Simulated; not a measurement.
# Te2Pt (P-3m1): a series of runs

Runs on Te2Pt. Level: PBEsol+U. Tasks: single point.

Everything below comes from runs of the program. Logs are shortened: lines on timing, memory, paths and dates and some standing lists are left out, and cuts for length are marked.

## Step 1: The structure

Symmetry: P-3m1, No. 164, trigonal system. Conventional cell: a = 4.018 Å, b = 4.018 Å, c = 5.212 Å, α = 90.00°, β = 90.00°, γ = 120.00°. Around Te (site symmetry 3m) lie 3 Pt at 2.66 Å. Around Pt (site symmetry -3m) lie 6 Te at 2.66 Å.

## Step 2: Single point, PBEsol+U, collinear spin, ferromagnetic start

Contents of input.yaml:

```yaml
crystal:
  lattice:
    - [4.01799945, 0.0, 0.0]
    - [-2.00899973, 3.4796896, 0.0]
    - [0.0, 0.0, 5.21199933]
  atoms:
    - { symbol: Te, position: [0.3333333333, 0.6666666667, 0.25], spin: 0.5 }
    - { symbol: Te, position: [0.6666666667, 0.3333333333, 0.75], spin: 0.5 }
    - { symbol: Pt, position: [0.0, 0.0, 0.0] }
hamiltonian:
  xc: pbesol
  pseudopotentials: { kind: paw }
  hubbard: { sites: [{ species: Pt, l: d, u_eff: 8.0 }] }
magnetization:
  spin_polarized: true
kpoints:
  mp_grid: { grid: [6, 6, 4] }
scf:
  occupations: { method: gaussian, width: 0.05 }
output:
  forces: true
  stress: true
  eigenvalues: true
  write_density: true
  write_potential: true
  elf: true
  volumetric_format: npy
```

Potentials or basis: built-in PAW.

Run with:

```console
dft run input.yaml --threads 2 --pin off --max-ram 5632MiB --backend cpu --events-out ev --progress --plain --runs-dir out
```

The log of the run:

```text
Warning: RAYON_NUM_THREADS=2 ignored (pool sized by the plan → 2); use --threads N
Te: projections on atomic orbitals take those of the free atom [Kr] 4d10 5s2 5p4, of charge +0.00 (hamiltonian.pseudopotentials.projection_atoms); the dataset's partial waves leave at most 7.8e-6 of an orbital's norm unspanned inside its sphere
Pt: projections on atomic orbitals take those of the free atom [Kr 4d10 4f14] 5s2 5p6 5d9 6s1, of charge +0.00 (hamiltonian.pseudopotentials.projection_atoms); the dataset's partial waves leave at most 9.1e-5 of an orbital's norm unspanned inside its sphere
Engine: dft, x86_64-unknown-linux-gnu
Pseudopotentials: kind: paw
Pseudopotential: Te, paw, valence charge 16, recommended cutoff 420 eV (normal), Te.paw
Pseudopotential: Pt, paw, valence charge 18, recommended cutoff 420 eV (normal), Pt.paw
Functional definition: PBEsol
  exchange = pbesol_x
  correlation = pbesol_c
Crystal: 3 atoms, lattice volume = 72.871 Å³
Basis set: ecut = 420 eV, 1409 PW (Γ), exchange–correlation on 54×54×72 points (8 copies of the dense FFT grid, shifted against one another)
Bands: 31, of which v1, the nominal top of the filled ones, is band 25 counted from 1 (24 counted from 0)
Symmetry: 12 space group operations
Space group: P-3m1 (ITA 164), of the structure as read, at distance tolerance 4.2e-5 Å
Magnetic group: BNS 164.85 (UNI 1315), of the structure as read, at distance tolerance 4.2e-5 Å
k-points: 24 of 144
Non-local potential: Te, projectors of the file, l = 0: 2, l = 1: 2, l = 2: 2, l = 3: 2
Non-local potential: Pt, projectors of the file, l = 0: 3, l = 1: 2, l = 2: 2, l = 3: 1
PAW form: soft (Blöchl's): semilocal exchange-correlation on the pseudo side does not see the compensation charge
PAW frozen core: Te, regenerated for the run's functional, and the local potential with it (the file was generated under x = pbe(κ = 0.804, μ = 0.2195149727645171), c = pbe(β = 0.06672455060314922))
PAW frozen core: Pt, regenerated for the run's functional, and the local potential with it (the file was generated under x = pbe(κ = 0.804, μ = 0.2195149727645171), c = pbe(β = 0.06672455060314922))
PAW one-centre angular grid: Te, 590 points (default); XC on 64 Gauss nodes
PAW one-centre angular grid: Pt, 590 points (default); XC on 64 Gauss nodes
Initial density: superposition of atomic densities (chi_scale 0.1, normalization cell)
Starting moments: Σ|m| = 1 μB on 2 of 3 sites
Initial wavefunctions: pseudopotential atomic-orbital guess
Functional: x = pbesol(κ = 0.804, μ = 0.12345679012345678), c = pbesol(β = 0.046)
iter 1 solved again at ethr=1.37e-3 eV; its pass at ethr=3.10e-3 eV (dr2=6.86e-1 eV) is discarded
SCF iter   1: F=—  HF=-26184.941486 eV  |F-HF|=—  |Δ(HF+E_count)|=         —  Δρ=2.82e-2 (↑2.82e-2 ↓2.38e-2)  dr2=6.92e-1  dr2_m=3.22e-1  M=0.138 μB ∫|m|=0.140 μB  β_m=0.30  ethr=1.37e-3  ⟨swp⟩=1.0  Hψ=8344  notcnv=0
preconditioner: auto → Kerker (q_TF=auto, 2.562 Å⁻¹)  [metal: Δε(μ)=0.029 eV  Ē_g=10.697 eV  σ=0.050 eV  W_gap=0.32  n_scr=22 (ndim 8)  ℏωp=20.4 eV  f_vac=0.006  D(μ)=2.49/eV (n_scr^D=22)]
spin=Collinear: Kerker preconditioning applied to the charge; magnetization (m = ρ↑ − ρ↓) channel mixes plain (no charge-response kernel on spin).
SCF iter   2: F=—  HF=-26184.978559 eV  |F-HF|=—  |Δ(HF+E_count)|=   3.71e-2  Δρ=2.06e-2 (↑2.06e-2 ↓1.75e-2)  dr2=4.38e-1  dr2_m=1.61e-1  M=0.114 μB ∫|m|=0.116 μB  β_m=0.30  ethr=1.37e-3  ⟨swp⟩=1.1  Hψ=1493  notcnv=0
SCF iter   3: F=—  HF=-26184.913318 eV  |F-HF|=—  |Δ(HF+E_count)|=   6.52e-2  Δρ=1.15e-2 (↑1.06e-2 ↓1.15e-2)  dr2=1.22e-2  dr2_m=7.96e-2  M=0.105 μB ∫|m|=0.105 μB  β_m=0.30  ethr=8.77e-4  ⟨swp⟩=3.4  Hψ=2591  notcnv=0  defer=32
SCF iter   4: F=—  HF=-26184.945854 eV  |F-HF|=—  |Δ(HF+E_count)|=   3.25e-2  Δρ=8.07e-3 (↑7.58e-3 ↓8.07e-3)  dr2=7.51e-3  dr2_m=3.98e-2  M=0.093 μB ∫|m|=0.094 μB  β_m=0.30  ethr=2.44e-5  ⟨swp⟩=1.6  Hψ=2238  notcnv=0  defer=32
SCF iter   5: F=—  HF=-26184.964392 eV  |F-HF|=—  |Δ(HF+E_count)|=   1.85e-2  Δρ=5.77e-3 (↑5.77e-3 ↓5.21e-3)  dr2=1.09e-3  dr2_m=2.00e-2  M=0.082 μB ∫|m|=0.082 μB  β_m=0.30  ethr=1.50e-5  ⟨swp⟩=2.0  Hψ=2585  notcnv=0  defer=32
SCF iter   6: F=—  HF=-26184.974005 eV  |F-HF|=—  |Δ(HF+E_count)|=   9.61e-3  Δρ=4.02e-3 (↑4.02e-3 ↓3.79e-3)  dr2=4.00e-4  dr2_m=1.00e-2  M=0.072 μB ∫|m|=0.072 μB  β_m=0.30  ethr=2.19e-6  ⟨swp⟩=2.1  Hψ=2070  notcnv=0  defer=32
SCF iter   7: F=—  HF=-26184.979092 eV  |F-HF|=—  |Δ(HF+E_count)|=   5.09e-3  Δρ=2.87e-3 (↑2.68e-3 ↓2.87e-3)  dr2=1.43e-4  dr2_m=5.08e-3  M=0.063 μB ∫|m|=0.063 μB  β_m=0.30  ethr=8.01e-7  ⟨swp⟩=2.0  Hψ=2463  notcnv=0  defer=32
Mixer restart at iter 7: flushing history
spin-set hold released at iteration 7 (site moments contracting): the magnetisation degrees of freedom join the quasi-Newton model from the next iteration; the mixer history was flushed
SCF iter   8: F=—  HF=-26184.982151 eV  |F-HF|=—  |Δ(HF+E_count)|=   3.06e-3  Δρ=2.09e-3 (↑1.90e-3 ↓2.09e-3)  dr2=2.57e-4  dr2_m=2.58e-3  M=0.055 μB ∫|m|=0.056 μB  β_m=0.65  ethr=2.86e-7  ⟨swp⟩=1.9  Hψ=1682  notcnv=0  defer=32
SCF iter   9: F=—  HF=-26184.985905 eV  |F-HF|=—  |Δ(HF+E_count)|=   3.75e-3  Δρ=2.54e-4 (↑2.32e-4 ↓2.54e-4)  dr2=9.89e-5  dr2_m=1.65e-5  M=0.028 μB ∫|m|=0.029 μB  β_m=0.76  ethr=2.86e-7  ⟨swp⟩=2.5  Hψ=2676  notcnv=0  defer=33
SCF iter  10: F=—  HF=-26184.985924 eV  |F-HF|=—  |Δ(HF+E_count)|=   1.92e-5  Δρ=1.15e-4 (↑9.42e-5 ↓1.15e-4)  dr2=9.12e-6  dr2_m=5.92e-6  M=0.020 μB ∫|m|=0.021 μB  β_m=0.88  ethr=1.98e-7  ⟨swp⟩=2.0  Hψ=1841  notcnv=0  defer=49
SCF iter  11: F=—  HF=-26184.985943 eV  |F-HF|=—  |Δ(HF+E_count)|=   1.81e-5  Δρ=6.88e-5 (↑4.97e-5 ↓6.88e-5)  dr2=6.34e-7  dr2_m=2.26e-6  M=0.013 μB ∫|m|=0.013 μB  β_m=0.94  ethr=1.82e-8  ⟨swp⟩=2.0  Hψ=2255  notcnv=0  defer=49
SCF iter  12: F=—  HF=-26184.985953 eV  |F-HF|=—  |Δ(HF+E_count)|=   1.03e-5  Δρ=3.87e-5 (↑3.87e-5 ↓2.50e-5)  dr2=1.68e-7  dr2_m=6.60e-7  M=0.007 μB ∫|m|=0.007 μB  β_m=0.97  ethr=1.27e-9  ⟨swp⟩=3.0  Hψ=2934  notcnv=0  defer=49
SCF iter  13: F=—  HF=-26184.985957 eV  |F-HF|=—  |Δ(HF+E_count)|=   3.96e-6  Δρ=1.18e-5 (↑9.33e-6 ↓1.18e-5)  dr2=1.68e-7  dr2_m=4.96e-8  M=0.001 μB ∫|m|=0.001 μB  β_m=0.99  ethr=2.00e-10  ⟨swp⟩=14.5  Hψ=11483  notcnv=0
iter 14 did not close the SCF: its close was put off for a magnetic moment that had not settled (scf_convergence_deferred on its scf_iter line)
SCF iter  14: F=-26184.985957 eV  HF=-26184.985957 eV  |F-HF|=6.53e-9  |Δ(HF+E_count)|=   1.57e-7  Δρ=3.20e-6 (↑2.15e-6 ↓3.20e-6)  dr2=1.76e-8  dr2_m=2.08e-9  M=0.000 μB ∫|m|=0.000 μB  β_m=0.99  ethr=2.00e-10  ⟨swp⟩=6.4  Hψ=9456  notcnv=0
SCF iter  15: F=-26184.985957 eV  HF=-26184.985957 eV  |F-HF|=8.66e-10  |Δ(HF+E_count)|=   1.06e-8  Δρ=8.14e-7 (↑8.14e-7 ↓7.45e-7)  dr2=3.31e-9  dr2_m=2.25e-11  M=0.000 μB ∫|m|=0.000 μB  ethr=3.52e-11  ⟨swp⟩=6.0  Hψ=7817  notcnv=0
SCF 1 converged in 15 iterations: F = -26184.985957 eV  dr2 = 3.31e-9
WARN: the starting moments were not kept: the SCF closed with an absolute magnetisation of 3.0e-5 μB, where they sum to 1 μB in size (2 sites). That is at most 0.1 of that sum. Measured as dr2_m measures the in/out step, that magnetisation stands 9.1e-11 eV from none, at or under the dr2_threshold of 1.0e-7 eV: it is no larger than a step whose dr2_m would equal this threshold. The system may hold no moment; this SCF shows only that its start led to no more than that. To try another start: raise the starting moments (crystal.atoms[].spin, magnetization.per_species, magnetization.initial_magnetization, or on a non-collinear deck that types none of these the spinor_matrix: blocks that start its atoms; where the total moment is fixed, keep their sum and leave initial_magnetization as it is; typed ones take the place of any that the run laid by itself, positive ones on a crystal's lanthanoids without a Hubbard term where scf.initial_density.shell_occupations: [] is typed) or, if the notice of its spin-set hold's release reads "site moments contracting" or "site moments show no strong build", lengthen the hold (scf.mixing.spin_hold: { on: { confirm: 4 } }). Each may lead to a state that holds a moment. A second SCF, from the converged charge density, with the starting moments and any scf.initial_density.shell_occupations laid on it anew, would have followed, and was not run: the deck does not ask for one (magnetization.retry_lost_moments is false, the default). To let it run, set magnetization.retry_lost_moments: true and run the deck again, where that key's refused combinations let it; where memory then withholds it, that run's warning says so.
SCF converged after 15 iterations
Magnetization: 0.0000 μB (25.0000 up, 25.0000 down)
Absolute magnetization: 0.0000 μB (∫|ρ↑−ρ↓|, with the PAW one-centre terms)
Spin contamination: 0.0000 ħ² per cell (⟨S²⟩ above its minimum at these occupations)
Per-site moments (μB) at R_I (Å): [(4.885507947108794e-6, 1.0975328539957738), (4.885507947488498e-6, 1.0975328539957738), (8.590615742400072e-6, 1.0975328539957738)]
Free energy (F): -26184.985957 eV
Harris-Foulkes:  -26184.985957 eV  (|F-HF|=8.66e-10)
Internal energy: -26184.982258 eV  (E = F + TS)
E sigma→0 (E₀):  -26184.984107 eV
Entropy (-TS):   -0.003699 eV (-1.233 meV/atom)
Fermi energy:    13.547022 eV
--- Per-component energies (eV) ---
  E_band       = -717.395652
  E_kinetic    = 1009.008038
  E_local      = -4584.136618  (includes V_loc(G=0)·N_el)
  E_nonlocal   = -411.015779
  E_hartree    = 2434.663258
  E_xc         = -509.844120
  E_vxc        = -514.428754  (∫ρ·V_xc dr)
  E_hubbard    = 2.639594  (on-site DFT+U / exact-exchange correction)
  E_vhub       = -31.645763  (the Hubbard potential's part of the band-sum identity)
  E_paw        = -18487.914426  (= ΣΔE_a)
  E_vpaw       = -1054.506193  (= ΣTr[D̂ρ^β])
  E_aug_tail   = -0.000142  (compensation charges beyond the density's cutoff)
  E_ewald      = -5639.418675
  E_core_change = 1.036612  (= ΣΔE_core)
  E_smearing   = -0.003699  (= −TS)
  E_closure    = 0.000000  (closes the sum)
  Σ components = -26184.985957   (vs F -26184.985957, Δ=0.00e0)
--- Forces (eV/Å), atoms counted from 1 ---
  atom   1  Te     0.00000000    -0.00000000     0.83877474
  atom   2  Te    -0.00000000     0.00000000    -0.83877474
  atom   3  Pt     0.00000000     0.00000000     0.00000000
  max |Σ_I F_I| component: 1.05e-30 eV/Å
--- Stress (GPa, compression-positive) ---
        4.590962      -0.000000       0.000000
       -0.000000       4.590962      -0.000000
        0.000000      -0.000000       1.824916
  P = ⅓ Tr σ = 3.6689 GPa (36.689 kbar)
--- Band table (eV; the first three rows and the last of 48) ---
  k-point 0 ↑: bands = ["-83.9441", "-38.2909", "-38.2909", "-38.1692", "-24.0027", "-24.0027", "-23.9917", "-23.9893", "-23.9753", "-23.9753", "-23.9740", "-23.9740", "-23.9678", "-23.9678", "-0.5405", "2.9308", "5.6115", "6.1402", "6.1402", "7.3428", "7.3428", "9.6508", "13.2085", "13.2085", "14.5331", "14.5331", "15.0278", "16.4301", "18.2202", "19.7398", "19.7398"]
  k-point 1 ↑: bands = ["-83.9441", "-38.2909", "-38.2909", "-38.1692", "-23.9993", "-23.9993", "-23.9916", "-23.9894", "-23.9811", "-23.9811", "-23.9736", "-23.9736", "-23.9659", "-23.9659", "-0.2825", "2.1129", "6.1656", "6.1656", "6.2722", "7.3196", "7.3196", "10.1486", "12.8407", "12.8407", "13.7510", "15.1396", "15.1396", "16.9238", "19.0756", "19.4054", "19.4054"]
  k-point 2 ↑: bands = ["-83.9441", "-38.2909", "-38.2909", "-38.1692", "-23.9927", "-23.9927", "-23.9915", "-23.9895", "-23.9885", "-23.9885", "-23.9744", "-23.9744", "-23.9644", "-23.9644", "0.1612", "1.2801", "6.1916", "6.1916", "6.7355", "7.2968", "7.2968", "11.3655", "12.0176", "12.5862", "12.5862", "15.7271", "15.7271", "17.8871", "18.9454", "18.9454", "19.7028"]
  k-point 23 ↓: bands = ["-83.9440", "-38.2937", "-38.2937", "-38.1689", "-23.9962", "-23.9962", "-23.9909", "-23.9874", "-23.9806", "-23.9806", "-23.9692", "-23.9689", "-23.9689", "-23.9653", "1.5483", "1.5483", "6.1065", "6.1065", "7.3038", "7.7693", "8.3065", "8.3065", "9.6712", "9.6974", "9.6974", "15.9757", "15.9757", "19.7868", "20.4878", "20.4878", "20.6663"]
Occupation matrices written to <dir>
```

Run time: 16 s. Hardware: 2 threads of Intel Xeon at 2.50GHz (Skylake/Cascade Lake), shared host; peak memory 0.49 GiB.

What came out:

* Free energy: -26184.9860 eV
* Pressure: 3.7 GPa
* Largest force: 0.839 eV/Å
* Band gap on the k mesh: none (metal or under the smearing width)
* Net moment: 0.00 μB per cell
* Absolute moment: 0.00 μB per cell

Forces in eV/Å, atoms in the order of the input:
```
Te   0.000  0.000  0.839
Te   0.000  0.000 -0.839
Pt   0.000  0.000  0.000
```

Stress tensor (GPa, compression positive):
```
4.59 0.00 0.00
0.00 4.59 0.00
0.00 0.00 1.82
```

Eigenvalues of the final occupation matrices:
| site | spin | trace | eigenvalues |
| --- | --- | --- | --- |
| site 1 | 1 | 4.62 | 0.84 0.84 0.98 0.98 0.98 |
| site 1 | 2 | 4.62 | 0.84 0.84 0.98 0.98 0.98 |

Caveat: the magnetic or orbital state may not be the lowest; the PAW data sets come from PBE, with cores solved anew for the run's functional, which leaves a small shift of forces and pressure; the U is typed as a test and isn't derived for this compound; the starting moments weren't kept. The state reached can hang on the start; a lower one may exist.

(Continued in part 2 of 2.)
